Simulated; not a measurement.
# Al3Ni2: what a set of calculations says

Plane-wave DFT with scalar-relativistic PAW potentials. The crystal relaxes under PBE to P-3m1 with a = 4.043 Å, c = 4.905 Å, 13.89 Å³/atom. No spin polarisation.

```xyz
5
Lattice="4.0427 0.0000 0.0000 -2.0214 3.5011 0.0000 0.0000 0.0000 4.9054" Properties=species:S:1:pos:R:3 pbc="T T T"
Al    0.0000    0.0000    0.0000
Al    0.0000    2.3341    3.1768
Al    2.0214    1.1670    1.7286
Ni    0.0000    2.3341    0.7191
Ni    2.0214    1.1670    4.1863
```

Each line comes from a run of its own, at the level named and at that level's relaxed cell.

- Compression. r2SCAN: B0 = 145 GPa, B' = 4.3.
- Surfaces. PBEsol: (011) Al 1.86 J/m², work function 4.40 eV; (001) Al 1.87 J/m², work function 4.36 eV.
- Under pressure. r2SCAN: at 60 GPa the volume is 78.2 % of its rest value, relaxed within the start's symmetry (group found there: P-3m1).

All values are for 0 K without zero-point motion.

Cost: 22 of the runs behind this (inputs of 5 to 20 atoms) took 6.6 s to 7.2 min of wall time each (median 2 min), on 1 to 2 threads of various AMD EPYC, Arm Neoverse and Intel Xeon processors. The hosts were shared, so the times are rough. The program was a development build.
